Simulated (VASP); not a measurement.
The system is LuAs.

```xyz
2
Lattice="0.0000 2.8382 2.8382 2.8382 0.0000 2.8382 2.8382 2.8382 0.0000" Properties=species:S:1:pos:R:3 pbc="T T T"
Lu    2.8382    2.8382    2.8382
As    0.0000    0.0000    0.0000
```

The cell is a database's computed one.

| Quantity | Value |
| --- | --- |
| Program | VASP 6.6.1 |
| Task | relaxation of cell and atoms |
| Functional | vdW-DF-cx |
| Potentials or basis | VASP PAW PBE potentials, release 64 (Lu, As) |
| Cutoff | 600 eV |
| k mesh | 8 × 8 × 8 |
| Occupations | fermi-dirac, width 0.05 eV |
| Spin | no spin polarisation |

At the start: pressure -1.8 GPa; volume 22.86 Å³/atom.

Q: Where does the relaxation end?

A: Over 4 steps the energy falls by 3.1 meV/atom and the volume is 22.37 Å³/atom (-2.1 %); space group Fm-3m (No. 225, to 0.05 Å).

Step by step:
```tsv
step	energy change (eV)	largest force (eV/Å)	pressure (GPa)	volume (Å³)
1	0.0000	0.0000	-1.84	45.73
2	-0.0033	0.0000	1.36	44.01
3	-0.0062	0.0000	0.11	44.69
4	-0.0061	0.0000	-0.06	44.74
```

Final structure:
```cif
data_structure
_symmetry_space_group_name_H-M 'P 1'
_symmetry_Int_Tables_number 1
_cell_length_a 3.9849
_cell_length_b 3.9849
_cell_length_c 3.9849
_cell_angle_alpha 60.000
_cell_angle_beta 60.000
_cell_angle_gamma 60.000
_cell_volume 44.74
loop_
_atom_site_label
_atom_site_type_symbol
_atom_site_fract_x
_atom_site_fract_y
_atom_site_fract_z
_atom_site_occupancy
Lu1 Lu 0.50000 0.50000 0.50000 1
As1 As 0.00000 0.00000 0.00000 1
```

Caveat: the PAW data sets were made with another functional, which shifts forces and pressure a little.

The vdW-DF-cx cell relaxation behind this (2 atoms in its input) took 2.3 min (wall time) on one MPI rank of AMD EPYC 9R45 (Zen 5). Command: `mpirun -np 1 vasp_std > vasp.out`. The host was shared with other jobs.
